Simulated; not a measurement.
LiNbF6 (R-3): the band gap by level of theory

All numbers come from an electronic-structure code. Calculated for a static, non-magnetic cell.

An 8-atom cell of LiNbF6 (R-3) from a materials database, relaxed with r2SCAN. Space group R-3 (No. 148), trigonal; a = 5.207 Å, c = 13.610 Å in the conventional setting, 13.32 Å³ an atom. Li has 6 F at 2.01 Å; Nb has 6 F at 1.90 Å; F has 1 Nb at 1.90 Å and 1 Li at 2.01 Å.

```cif
data_structure
_symmetry_space_group_name_H-M 'R-3:H'
_symmetry_Int_Tables_number 148
_cell_length_a 5.2073
_cell_length_b 5.2073
_cell_length_c 13.6103
_cell_angle_alpha 90.000
_cell_angle_beta 90.000
_cell_angle_gamma 120.000
_cell_volume 319.62
loop_
_atom_site_label
_atom_site_type_symbol
_atom_site_symmetry_multiplicity
_atom_site_Wyckoff_symbol
_atom_site_fract_x
_atom_site_fract_y
_atom_site_fract_z
_atom_site_occupancy
Li1 Li 3 b 0.33333 0.66667 0.16667 1
Nb1 Nb 3 a 0.00000 0.00000 0.00000 1
F1 F 18 f 0.40327 0.39418 0.25249 1
```

Relaxed lattice by functional, symmetry kept:

| functional | k mesh | a (Å) | c (Å) | volume (Å³/atom) |
| --- | --- | --- | --- | --- |
| PBE | 6×6×6 | 5.625 | 13.800 | 15.76 |
| r2SCAN | 6×6×6 | 5.207 | 13.610 | 13.32 |

Gaps on the r2SCAN cell, each the least over its mesh and the special points:
```
  level  k mesh  gap (eV)      kind  edges  least direct gap (eV)
    PBE   6×6×6      5.62  indirect  Γ → L                   5.66
PBE+SOC   6×6×6      5.58  indirect  Γ → L                   5.62
 r2SCAN   6×6×6      6.13  indirect  Γ → L                   6.18
  HSE06   4×4×4      7.61  indirect  Γ → L                   7.66
   PBE0   4×4×4      8.41  indirect  Γ → L                   8.45
```
PBE: smearing of 0.02 eV; the others have fixed occupations.
Wave cutoffs: 420 eV, 500 eV (r2SCAN).

With HSE06 the valence top lies at Γ and the conduction bottom at L, 7.61 eV higher; the smallest vertical gap, at Γ, is 7.66 eV. Spin-orbit coupling changes the PBE gap by -0.036 eV, to 5.58 eV.

r2SCAN covers 26 % of the step from PBE to HSE06, while HSE06 needs about 11 times r2SCAN's rough cost (on a coarser mesh). For gaps to 0.1 eV, spin-orbit coupling (up to 0.046 eV on PBE's least or direct gap) can be left out. Direct and least gap lie within 0.04 eV at some levels, so the kind of gap isn't settled.

Only the levels marked +SOC include spin-orbit coupling.

Timing: 7 timed runs behind this (inputs of 8 atoms) needed 7 s to 1.9 min of wall time each (median 74 s), on 4 threads of Arm Neoverse V1. Of these: PBE band structure, 7 s; r2SCAN single point, 7.6 s; PBE relaxation, 74 s; PBE0 single point, 74 s; HSE06 single point, 82 s; r2SCAN relaxation, 1.9 min. Launch command: `dft run input.yaml --threads 4 --pin off --max-ram 5529MiB --backend cpu --events-out ev --progress --plain --runs-dir out`. The times give a sense of scale, and aren't a controlled comparison. The hosts were shared with other jobs. The program was a development build.
